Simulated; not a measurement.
**GaIr: all-electron results**

```
Ga Ir
1.0
     3.02850    0.00000    0.00000
     0.00000    3.02850    0.00000
     0.00000    0.00000    3.02850
Ga Ir
1 1
Cartesian
  0.0000 0.0000 0.0000
  1.5143 1.5143 1.5143
```

Atom numbers follow the list: Ga1, Ir2.

The cell is the one relaxed in the Materials Project (mp-11388), not relaxed further here; entries there can be hypothetical.

No spin–orbit coupling, which matters for the heavy atoms here.

Levels of theory: DFT, PBEsol, all-electron LAPW, scalar-relativistic; DFT, PBEsol, PAW with the program's default frozen-core files, scalar-relativistic.

For LAPW: a Γ-centred 12×12×12 k mesh, Fermi–Dirac smearing of 0.08 eV, basis error target 1 meV/atom, no spin polarisation. PAW takes a cutoff of 420 eV at this cell (files made with PBE, cores remade for this functional). The runs share mesh, smearing and spin set-up. Values come from LAPW unless marked.

```
Pressure at this cell : -1.97 GPa
Volume per atom       : 13.89 Å³
```

Q: Band gap: what does the calculation give?

A: none: bands cross the Fermi level, a metal.

Q: Density of states at the Fermi level (0.2 eV bin): what does the calculation give?

A: 0.42 states/eV per cell.

Q: Predict this quantity. Löwdin charges (with 0.11 e of the cell spilling out of the atomic basis, so their sizes and signs hang on that basis).

A: Ga1 -0.29, Ir2 0.40 e.

Q: Give the computed value. Bader charges (from the PAW run).

A: Ga1 +0.80, Ir2 -0.80 e.

Time and hardware: of two timed runs behind this (inputs of 2 atoms), the shorter took 18 s of wall time and the longer 44 s, on one thread of Arm Neoverse V1. Launch command: `dft run input.yaml --threads 1 --pin off --max-ram 2048MiB --backend cpu --events-out ev --progress --plain --runs-dir out`. The hosts were shared, and the program was a development build.
